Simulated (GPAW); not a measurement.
# B2Ru: band structure with r2SCAN

The system is B2Ru.

```xyz
6
Lattice="2.8650 0.0000 0.0000 0.0000 4.6450 0.0000 0.0000 0.0000 4.0450" Properties=species:S:1:pos:R:3 pbc="T T T"
Ru    1.4325    2.3225    0.6100
Ru    0.0000    0.0000    3.4350
B     1.4325    3.2097    2.5848
B     1.4325    1.4353    2.5848
B     0.0000    0.8872    1.4602
B     0.0000    3.7578    1.4602
```

```json
{
  "Program": "GPAW 26.7.0",
  "Task": "band structure",
  "Functional": "r2SCAN",
  "Potentials or basis": "GPAW PAW data sets (gpaw-data 1.2.1)",
  "Cutoff": "800 eV",
  "Basis": "pw",
  "k mesh": "6 × 4 × 4",
  "Occupations": "fermi-dirac, width 0.05 eV",
  "Spin": "spin-orbit coupling, no magnetisation",
  "Maxiter": "150",
  "Band path": "GXSYGZURTZ,YT,UX,SR",
  "Band points": "60",
  "spin axis theta (degrees)": "0",
  "spin axis phi (degrees)": "0",
  "Soc after scf": "second variation without the xc potential"
}
```

| Property | Result |
| --- | --- |
| Pressure | -1.0 GPa |
| Largest force | 0.547 eV/Å |
| Band gap along the path | none (metal or under the smearing width) |

Forces on the atoms (eV/Å):
```
Ru   0.000  0.000  0.547
Ru   0.000  0.000 -0.547
B    0.000  0.465 -0.181
B    0.000 -0.465 -0.181
B    0.000  0.465  0.181
B    0.000 -0.465  0.181
```

Stress tensor (GPa, compression positive):
```
-2.68  0.00  0.00
 0.00  1.34  0.00
 0.00  0.00 -1.54
```

Levels at the corners of the path, in eV from the Fermi level:
| point | band 41 | band 42 | band 43 | band 44 | band 45 | band 46 | band 47 | band 48 |
| --- | --- | --- | --- | --- | --- | --- | --- | --- |
| Γ | -1.91 | -1.91 | -1.13 | -1.13 | 0.02 | 0.02 | 1.84 | 1.84 |
| X | 0.57 | 0.57 | 0.57 | 0.57 | 1.74 | 1.74 | 1.74 | 1.74 |
| S | -0.23 | -0.23 | -0.23 | -0.23 | -0.06 | -0.06 | -0.06 | -0.06 |
| Y | -2.03 | -2.03 | -1.98 | -1.98 | -0.77 | -0.77 | 0.91 | 0.91 |
| Γ | -1.91 | -1.91 | -1.13 | -1.13 | 0.02 | 0.02 | 1.84 | 1.84 |
| Z | -2.32 | -2.32 | -2.32 | -2.32 | 2.33 | 2.33 | 2.33 | 2.33 |
| U | -0.35 | -0.35 | -0.35 | -0.35 | 1.53 | 1.53 | 1.53 | 1.53 |
| R | -2.49 | -2.49 | -2.49 | -2.49 | 0.97 | 0.97 | 0.97 | 0.97 |
| T | -1.41 | -1.41 | -1.41 | -1.41 | 0.37 | 0.37 | 0.37 | 0.37 |
| Z | -2.32 | -2.32 | -2.32 | -2.32 | 2.33 | 2.33 | 2.33 | 2.33 |
| Y | -2.03 | -2.03 | -1.98 | -1.98 | -0.77 | -0.77 | 0.91 | 0.91 |
| T | -1.41 | -1.41 | -1.41 | -1.41 | 0.37 | 0.37 | 0.37 | 0.37 |
| U | -0.35 | -0.35 | -0.35 | -0.35 | 1.53 | 1.53 | 1.53 | 1.53 |
| X | 0.57 | 0.57 | 0.57 | 0.57 | 1.74 | 1.74 | 1.74 | 1.74 |
| S | -0.23 | -0.23 | -0.23 | -0.23 | -0.06 | -0.06 | -0.06 | -0.06 |
| R | -2.49 | -2.49 | -2.49 | -2.49 | 0.97 | 0.97 | 0.97 | 0.97 |

Run time: 4.4 min on 1 thread of AMD EPYC 7B13 (Zen 3), with other jobs on the host, peak memory 0.65 GiB.

Caveat: the k mesh is coarse (spacing up to 0.39 Å⁻¹), so the values aren't converged; spin-orbit coupling was added after a scalar SCF, so levels and gaps hold it while energy, forces, pressure and moments don't; this program's spin-orbit splittings come out too wide for heavy elements; the PAW data sets were made with another functional, which shifts forces and pressure a little.
